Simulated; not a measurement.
A relaxation computed with an electronic-structure code, from input to last step.

```yaml
crystal:
  lattice:
    - [6.273301, -0.116954, 0.129172]
    - [-0.116954, 5.423933, 0.047551]
    - [0.129172, 0.047551, 5.132945]
  atoms:
    - { symbol: Bi, position: [0.5371197083, 0.5989743851, 0.594794182] }
    - { symbol: Bi, position: [0.643955339, 0.0795539377, 0.3485889839] }
    - { symbol: Bi, position: [0.1137145065, 0.254789482, 0.4502885775] }
    - { symbol: Bi, position: [0.3305530357, 0.017888828, 0.9129075748] }
    - { symbol: O, position: [0.9277450273, 0.895563442, 0.3377503931] }
    - { symbol: O, position: [0.0275904918, 0.2601138239, 0.9950464042] }
    - { symbol: O, position: [0.7707402452, 0.4379372203, 0.3247043579] }
    - { symbol: O, position: [0.8219387537, 0.597927367, 0.787071472] }
    - { symbol: O, position: [0.3493361516, 0.9714389015, 0.5121469962] }
    - { symbol: O, position: [0.5584752012, 0.7649399301, 0.1534740554] }
  symmetry: { detect: false }
basis:
  ecutwfc: 420
kpoints:
  mp_grid: { grid: [2, 3, 3], shift: [0.5, 0.0, 0.0] }
hamiltonian:
  xc: pbe
scf:
  occupations: { method: gaussian, width: 0.1 }
  lower_state_search: "off"
output:
  forces: true
  stress: true
  eigenvalues: true
relax:
  adjacent_minimum: "off"
  f_tol: 0.04
  max_steps: 70
  cell: { stress_tol: 0.3 }
```

```bash
dft run input.yaml --threads 2 --pin off --max-ram 4096MiB --backend cpu --events-out ev --progress --plain --runs-dir out
```

Level of theory: DFT PBE, scalar-relativistic, plane waves, PAW.

Of 44 frames 10 are shown, positions in Å and forces in eV/Å; the SCF threshold varies from step to step. Steps run on the plane waves of an earlier cell, with a Pulay correction in the pressure. The basis is chosen afresh for the last frame, the zero of the energies, and can be on the way; energy and pressure step there, also at an unchanged geometry. Here that happened at step 42 (-3 meV/atom, 0.2 GPa); the frames before carry an error of that size. The mark taken_back stands on steps that the optimiser undid.

```xyz
10
Lattice="6.2733 -0.1170 0.1292 -0.1170 5.4239 0.0476 0.1292 0.0476 5.1329" Properties=species:S:1:pos:R:3:forces:R:3 pbc="T T T" step=1 free_energy_over_end_meV_per_atom=1324.97 pressure_GPa=16.53
Bi    3.3763    3.2143    3.1509    2.3310   -2.6480    1.1740
Bi    4.0754    0.3728    1.8763    3.8090    1.2990   -2.5200
Bi    0.7417    1.3901    2.3381   -3.6630    1.5100   -1.7330
Bi    2.1895    0.1018    4.7295   -1.7590    0.7610    3.7190
O     5.7589    4.7650    1.8961    1.4200    1.5680    1.2530
O     0.2712    1.4549    5.1235    2.1240   -0.7650   -0.6330
O     4.8258    2.3006    1.7871    0.5470   -0.0440    0.1600
O     5.1880    3.1844    4.1746   -0.6020    0.3120   -0.2120
O     2.1440    5.2525    2.7201   -3.0250   -0.7650   -0.0950
O     3.4338    4.0910    0.8963   -1.1820   -1.2270   -1.1110
10
Lattice="6.6823 -0.0786 0.1045 -0.0829 6.0047 0.1470 0.1165 0.1460 5.2801" Properties=species:S:1:pos:R:3:forces:R:3 pbc="T T T" step=6 free_energy_over_end_meV_per_atom=522.33 pressure_GPa=-4.10
Bi    3.9474    3.4512    3.3754    0.2530   -0.1560   -0.1220
Bi    4.3482    0.3262    1.3217    0.0770   -0.2530   -0.2850
Bi    0.4826    1.9010    2.2721    0.0950    0.1340   -0.5340
Bi    1.7430   -0.2617    4.9567   -0.9880   -0.3080   -0.6770
O     6.1881    5.8824    2.3578   -0.5470    0.0760   -0.0540
O     0.8594    1.6920    5.2929    0.9920   -0.6720    0.3280
O     5.1361    2.3624    1.9355   -0.4750    0.1060    0.4510
O     5.6653    3.7705    4.2857    0.4430    0.1900   -0.0430
O     2.4243    6.2320    3.0197    0.6480    0.2640    0.8060
O     3.3860    4.3331    1.0316   -0.4980    0.6200    0.1290
10
Lattice="6.1844 -0.1304 -0.2066 -0.1131 6.4997 0.2233 -0.1267 0.2253 4.2852" Properties=species:S:1:pos:R:3:forces:R:3 pbc="T T T" step=11 free_energy_over_end_meV_per_atom=234.25 pressure_GPa=2.39
Bi    3.5097    3.8261    2.7806   -0.1780   -0.4880    0.3450
Bi    3.8324    0.4075    0.6749   -0.2920   -0.1030    0.1230
Bi    0.5277    2.1616    1.7698   -0.0420    0.3830   -0.2510
Bi    0.7595   -0.5704    3.6907    0.5920    0.3900    0.0020
O     5.7603    6.4695    1.8063   -0.0800   -0.1350   -0.3980
O     0.5853    1.6036    3.8831   -0.2500    0.1760    0.7320
O     4.5324    2.3420    1.6626    0.1610   -0.1320   -0.2300
O     5.3884    4.2864    3.5571   -0.5630   -0.3770   -0.2320
O     2.3464    6.9884    2.5191    0.1140    0.1310   -0.2070
O     2.9437    4.7558    0.9074    0.5380    0.1550    0.1150
10
Lattice="6.4366 -0.0043 -0.2455 -0.0087 6.4062 0.1257 -0.1551 0.1336 4.3333" Properties=species:S:1:pos:R:3:forces:R:3 pbc="T T T" step=15 free_energy_over_end_meV_per_atom=186.61 pressure_GPa=-0.51
Bi    3.7370    3.6241    2.8631    0.1130   -0.0550   -0.0100
Bi    3.9528    0.3815    0.7103    0.0280   -0.0620    0.0980
Bi    0.5286    2.1547    1.7200   -0.0450   -0.0610    0.0000
Bi    0.7314   -0.5973    3.5809   -0.1870    0.1030   -0.1610
O     6.1873    6.4242    1.5628    0.1600   -0.0630    0.0450
O     0.4336    1.5191    3.9195   -0.0640   -0.0410   -0.1370
O     4.7904    2.3031    1.5801   -0.0090   -0.0640   -0.0990
O     5.5926    4.3165    3.4628    0.1700    0.2300    0.0700
O     2.5125    7.1235    2.3840   -0.0470    0.1270   -0.0810
O     3.3566    4.7091    1.0551   -0.1190   -0.1140    0.2740
10
Lattice="6.5291 -0.2245 -0.0394 -0.2029 6.0425 -0.0302 0.0063 -0.0202 4.5556" Properties=species:S:1:pos:R:3:forces:R:3 pbc="T T T" step=20 free_energy_over_end_meV_per_atom=119.35 pressure_GPa=0.35
Bi    3.8833    2.7724    3.2248    0.0760   -0.1580    0.0500
Bi    4.1982   -0.2034    1.0413    0.1130   -0.0850    0.0570
Bi    0.6827    2.0158    1.5562    0.1390    0.0610   -0.1180
Bi    0.9193   -0.6262    3.5402   -0.1190    0.0470   -0.0020
O     6.3650    5.7134    1.5477   -0.0040   -0.1430    0.0050
O     0.4907    1.4449    3.9480    0.0000   -0.0120    0.0390
O     5.0177    1.8934    1.6586   -0.0120    0.1270    0.0590
O     5.2770    4.3264    3.8051   -0.0310    0.1070   -0.1490
O     2.4039    6.8356    2.1931   -0.1510    0.0200   -0.0110
O     2.9820    4.0596    1.8146   -0.0130    0.0370    0.0700
10
Lattice="6.5629 -0.3354 0.0566 -0.3041 5.7767 -0.0044 0.0812 -0.0006 4.7456" Properties=species:S:1:pos:R:3:forces:R:3 pbc="T T T" step=25 free_energy_over_end_meV_per_atom=75.45 pressure_GPa=2.38 taken_back
Bi    3.8513    2.3896    3.4985   -0.1700   -0.0580   -0.1570
Bi    4.4238   -0.4996    1.7123   -0.5110    0.2080   -2.0320
Bi    0.8567    1.9863    1.5064   -0.3020   -0.2000    0.0630
Bi    0.8776   -0.5444    3.5744    0.1970   -0.0720    0.0540
O     6.5734    5.2028    1.5666    0.1620    0.2970   -0.0060
O     0.7299    1.5454    4.0236   -0.0870    0.0470   -0.2420
O     5.1680    1.8208    1.9369   -0.0960   -0.0340    0.0870
O     4.7708    4.6576    3.5455    0.7080   -0.5710    1.4850
O     2.3931    6.4211    2.4489   -0.0260    0.2150    0.5270
O     2.6587    3.4985    2.1591    0.1240    0.1680    0.2210
10
Lattice="6.5109 -0.0726 -0.0977 -0.0735 5.9555 -0.0174 -0.0432 -0.0081 4.6936" Properties=species:S:1:pos:R:3:forces:R:3 pbc="T T T" step=30 free_energy_over_end_meV_per_atom=39.55 pressure_GPa=0.30
Bi    4.0371    2.5863    3.3654   -0.0150    0.0790   -0.0990
Bi    4.1702   -0.4625    1.5887   -0.1880   -0.1760    0.0850
Bi    0.5831    2.0832    1.4037    0.1520    0.1320    0.0420
Bi    0.8994   -0.4645    3.5540    0.1000   -0.1120   -0.0170
O     6.8612    5.8369    1.3455   -0.0440   -0.0310   -0.0820
O     0.3470    1.6305    3.8309   -0.0770    0.0400    0.0150
O     4.9518    2.0754    1.4799    0.0040   -0.0050    0.0950
O     5.1609    4.7688    3.2818    0.0910    0.0030    0.0330
O     2.7590    6.7336    2.7296    0.0900    0.0030   -0.0080
O     2.7208    3.8574    2.2635   -0.1130    0.0660   -0.0630
10
Lattice="6.5377 0.0154 0.0826 0.0001 5.8901 0.0853 0.1084 0.0940 4.6485" Properties=species:S:1:pos:R:3:forces:R:3 pbc="T T T" step=34 free_energy_over_end_meV_per_atom=31.46 pressure_GPa=1.05
Bi    4.3402    2.6352    3.5708   -0.2440   -0.0050    0.2120
Bi    4.0001   -0.3965    1.7417   -0.1210    0.0730   -0.1360
Bi    0.5987    2.2447    1.4100    0.0840   -0.0210    0.0430
Bi    0.9925   -0.3685    3.5258    0.0500    0.0610   -0.0560
O     7.4343    6.0490    1.4728    0.1450    0.1280    0.1300
O     0.2474    1.7505    3.5831    0.0450    0.0260    0.0320
O     4.9889    2.1363    1.5564    0.0730   -0.0660   -0.0410
O     5.4036    4.7169    3.2337    0.1410    0.0230   -0.0030
O     3.0495    6.6711    3.3266   -0.0660   -0.1580   -0.1120
O     2.7512    3.8868    2.5952   -0.1070   -0.0620   -0.0690
10
Lattice="6.2287 0.0137 0.0965 0.0034 5.7884 0.0503 0.1078 0.0579 4.8859" Properties=species:S:1:pos:R:3:forces:R:3 pbc="T T T" step=39 free_energy_over_end_meV_per_atom=5.38 pressure_GPa=-0.15
Bi    4.0505    2.5540    3.7308   -0.0150    0.1450   -0.0930
Bi    3.6456   -0.2871    1.6991    0.0040   -0.1790    0.0800
Bi    0.5353    2.5153    1.6601   -0.0130    0.1920    0.0980
Bi    0.9363   -0.2789    3.6753    0.0100   -0.1530   -0.1220
O     7.5732    6.2114    1.7576   -0.0650   -0.0500    0.1410
O     0.1290    1.8310    3.7116    0.0430    0.0130   -0.0820
O     4.5153    1.8258    1.7073   -0.0150    0.0630    0.0970
O     5.3726    4.3358    2.7781    0.0570   -0.0310    0.0220
O     3.1718    6.2161    3.7763    0.0530   -0.0380   -0.1140
O     2.3199    3.7026    2.7056   -0.0590    0.0400   -0.0270
10
Lattice="6.1770 0.0004 0.0898 -0.0053 5.8427 0.0024 0.0997 0.0124 4.9147" Properties=species:S:1:pos:R:3:forces:R:3 pbc="T T T" step=44 free_energy_over_end_meV_per_atom=0.00 pressure_GPa=0.14
Bi    4.0056    2.5375    3.7164    0.0190   -0.0060    0.0340
Bi    3.6130   -0.3260    1.7174   -0.0190    0.0030   -0.0340
Bi    0.5226    2.5345    1.6726   -0.0210   -0.0040   -0.0300
Bi    0.9202   -0.3245    3.6732    0.0180    0.0020    0.0240
O     7.5097    6.2248    1.7407   -0.0070    0.0050    0.0170
O     0.1038    1.8269    3.6958    0.0080   -0.0030   -0.0140
O     4.4250    1.8284    1.6933   -0.0030   -0.0010    0.0150
O     5.3500    4.3004    2.7411    0.0080    0.0280    0.0020
O     3.1877    6.2238    3.7437    0.0030    0.0030   -0.0140
O     2.2630    3.7512    2.6956   -0.0060   -0.0280    0.0010
```

Time: 110 s on 2 threads of AMD EPYC 9R45 96-Core Processor (Zen 5) (shared host), peak memory 0.55 GiB.

The k mesh is coarse. Spin–orbit coupling is left out, which can shift energies with elements as heavy as these.